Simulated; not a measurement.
MnSe under changes of volume

One of the cells (20.443 Å³/atom); the others are scaled copies at fixed shape and fractional positions:

```
CELL_PARAMETERS angstrom
0.00000 2.73429 2.73429
2.73429 0.00000 2.73429
2.73429 2.73429 0.00000
ATOMIC_POSITIONS crystal
Se 0.50000 0.50000 0.50000
Mn 0.00000 0.00000 0.00000
```

The cell is a database's computed one.

```yaml
Program: an electronic-structure code
Functional: LDA
Potentials_or_basis: all-electron LAPW, scalar-relativistic
Cutoff: 232 eV (chosen from the basis error)
Basis_error_allowed: 0.001 eV/atom
k_mesh: 8 × 8 × 8
Occupations: fermi-dirac, width 0.05 eV
Spin: collinear spin, ferromagnetic start
Starting_moments: "[0.0, 4.0] μB"
```

| volume (Å³/atom) | energy over the lowest point (meV/atom) | pressure (GPa) | moment (μB per cell) |
| --- | --- | --- | --- |
| 19.216 | 0.00 | -6.5 | 4.54 |
| 19.625 | 17.43 | -7.4 | 4.59 |
| 20.034 | ? | ? | ? |
| 20.443 | 59.45 | -9.2 | 4.65 |
| 20.851 | 83.77 | -10.0 | 4.67 |
| 21.260 | 110.30 | -10.7 | 4.69 |
| 21.669 | 138.45 | -11.2 | 4.72 |

**Question.** What does the run at 20.034 Å³/atom give?

**Answer.** Energy over the lowest point 37.37 meV/atom; pressure -8.3 GPa; moment 4.63 μB per cell.

Worked out: A Birch-Murnaghan fit of order 3 (a polynomial in V^(-2/3)) to the other rows has no minimum within the range. It gives 37.27 meV/atom at 20.034 Å³/atom, against the run's 37.37, and -dE/dV = -8.3 GPa, against -8.3. A parabola through the other rows of the moment, of slope 0.0786 μB per Å³/atom there, gives 4.62 μB, against the run's 4.63.

Energies are extrapolated to zero smearing.

Caveats: a cell with one magnetic atom can't hold antiferromagnetic order, which such compounds often take.

Timing: 7 timed runs behind this (LDA single point; inputs of 2 atoms) needed 8.7 to 11 s of wall time each (median 10 s), on 2 threads of Intel Xeon Platinum 8259CL (Skylake/Cascade Lake). Launch command: `dft run input.yaml --threads 2 --pin off --max-ram 6144MiB --backend cpu --events-out ev --progress --plain --runs-dir out`. The hosts were shared, so the times are rough. The program was a development build.
